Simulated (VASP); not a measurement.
CsH: single point with PBE

The system is CsH.

```
CELL_PARAMETERS angstrom
3.81841 0.00000 0.00000
0.00000 3.81841 0.00000
0.00000 0.00000 3.81841
ATOMIC_POSITIONS crystal
Cs 0.00000 0.00000 0.00000
H 0.50000 0.50000 0.50000
```

The cell comes from a database or a generator and needn't be the stable form of this composition.

- Program: VASP 6.6.1
- Task: single point
- Functional: PBE
- Potentials or basis: VASP PAW PBE potentials, release 64 (Cs_sv_GW, H_GW)
- Cutoff: 450 eV
- k mesh: 4 × 4 × 4
- Occupations: gaussian, width 0.02 eV
- Spin: no spin polarisation

| Quantity | Value |
| --- | --- |
| Pressure | 0.2 GPa |
| Band gap on the k mesh | 2.66 eV, indirect (least direct gap 2.75 eV) |

Levels at points of the mesh, in eV from the valence-band top:
```tsv
k point	band 2	band 3	band 4	band 5	band 6	band 7	band 8	band 9
(0.00, 0.00, 0.00)	-7.88	-7.88	-7.88	-1.95	3.38	3.38	7.17	9.45
(0.50, 0.00, 0.00)	-9.39	-7.73	-7.73	-0.25	2.66	4.16	6.11	6.11
(0.50, 0.50, 0.00)	-9.08	-9.08	-7.59	-1.22	4.44	6.32	6.72	6.72
(0.50, 0.50, 0.50)	-8.86	-8.86	-8.86	0.00	2.75	2.75	2.75	11.11
```

Wall time 34 s on 1 thread of Intel(R) Xeon(R) Platinum 8175M CPU @ 2.50GHz (Skylake/Cascade Lake), on a shared host, peak memory 0.16 GiB.

Caveat: spin-orbit coupling is left out, which moves the levels of the heavy elements. A k mesh can miss the band edges.
